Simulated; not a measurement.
**YVO4 — 51V NMR of the central transition**

Cell: a COD entry, its atoms then relaxed with PBE in this cell.

Space group I4_1/amd:1 (No. 141); a = 7.1200, c = 6.2890 Å.

| site | Wyckoff | site symmetry | x | y | z |
| --- | --- | --- | --- | --- | --- |
| Y | 4a | -4m2 | 0.0000 | 0.5000 | 0.2500 |
| V | 4b | -4m2 | 0.0000 | 0.0000 | 0.5000 |
| O | 16h | .m. | 0.0000 | 0.1851 | 0.3259 |

One atom of each set is listed; the run and its k-mesh use a cell of 12 atoms with edges of 5.94, 5.94, 5.94 Å.

All values are calculated (DFT, PBE, plane waves and PAW, scalar-relativistic, 420 eV cutoff, Γ-centred 5×5×5 k-points, Fermi–Dirac smearing 0.02 eV), not measured.

51V has I = 7/2 and Q = -52.00 mb (Pyykkö 2018); at 21.1 T its Larmor frequency is ν₀ = 236.6 MHz. Only the quadrupole interaction is simulated: positions count from each site's isotropic chemical shift, and J coupling is left out, as are shift anisotropy and dipolar coupling, which fast spinning averages.

**Question.** Give C_Q, η, the quadrupolar product P_Q = |C_Q|(1 + η²/3)^½, the second-order isotropic shift and the breadth of the pattern (fast magic-angle spinning) for each V site.

**Answer.** 

```
site    first shell  C_Q (MHz)     η  P_Q (MHz)  δ_QIS (ppm)  breadth (kHz)
   V  4 O at 1.71 Å       4.83  0.00       4.83        -1.06          0.539
```

δ_QIS = −(ν_Q²/30ν₀²)[I(I+1) − 3/4](1 + η²/3) × 10⁶ ppm with ν_Q = 3|C_Q|/[2I(2I−1)]; it falls as 1/B₀² in ppm, and the breadth as 1/B₀ in kHz.

An axis of threefold or higher order runs through V, so V_zz lies along it and η is zero.

The relaxation (3 steps) took 34 s of wall time (34 s of CPU time) and 0.55 GiB at its peak, on 1 thread of Arm Neoverse V1 (aarch64; 8 cores open to the job, memory cap 2.5 GiB, no GPU), a shared host with a load of 0.6 a core.
